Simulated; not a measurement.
The system is CrN.

```xyz
2
Lattice="0.0000 2.1999 2.1999 2.1999 0.0000 2.1999 2.1999 2.1999 0.0000" Properties=species:S:1:pos:R:3 pbc="T T T"
Cr    3.2998    3.2998    3.2998
N     0.0000    0.0000    0.0000
```

The cell comes from a database or a generator and needn't be the stable form of this composition.

Base run:

| Quantity | Value |
| --- | --- |
| Program | unnamed code |
| Functional | LDA |
| Potentials or basis | built-in PAW |
| Cutoff | 420 eV (not typed: the program's choice for these potentials) |
| k mesh | 10 × 10 × 10 |
| Occupations | fermi-dirac, width 0.05 eV |
| Spin | collinear spin, ferromagnetic start |
| Starting moments | [3.0, 0.0] μB |
| Hubbard terms | Cr d U = 5 eV |

Its results: band gap on the k mesh none (metal or under the smearing width); pressure 15.2 GPa; net moment 3.00 μB per cell; site moments Cr +2.56; N -0.37 μB.

The run is repeated on the same cell with these changes: hubbard terms from Cr d U = 5 eV to Cr d U = 8 eV. What comes out?

Band gap on the k mesh none (metal or under the smearing width); pressure 25.1 GPa; net moment 3.00 μB per cell; site moments Cr +2.74; N -0.57 μB.

Caveats: the magnetic or orbital state may not be the lowest; a cell with one magnetic atom can't hold antiferromagnetic order, which such compounds often take; the PAW data sets come from PBE, with cores solved anew for the run's functional, which leaves a small shift of forces and pressure; the density of states is complete only up to the lowest level of the last band computed.

Cost: of two timed runs behind this (inputs of 2 atoms), the shorter took 6.3 s of wall time and the longer 20 s, on 2 threads of Arm Neoverse V2. Launch command: `dft run input.yaml --threads 2 --pin off --max-ram 5632MiB --backend cpu --events-out ev --progress --plain --runs-dir out`. The hosts were shared, and the program was a development build.
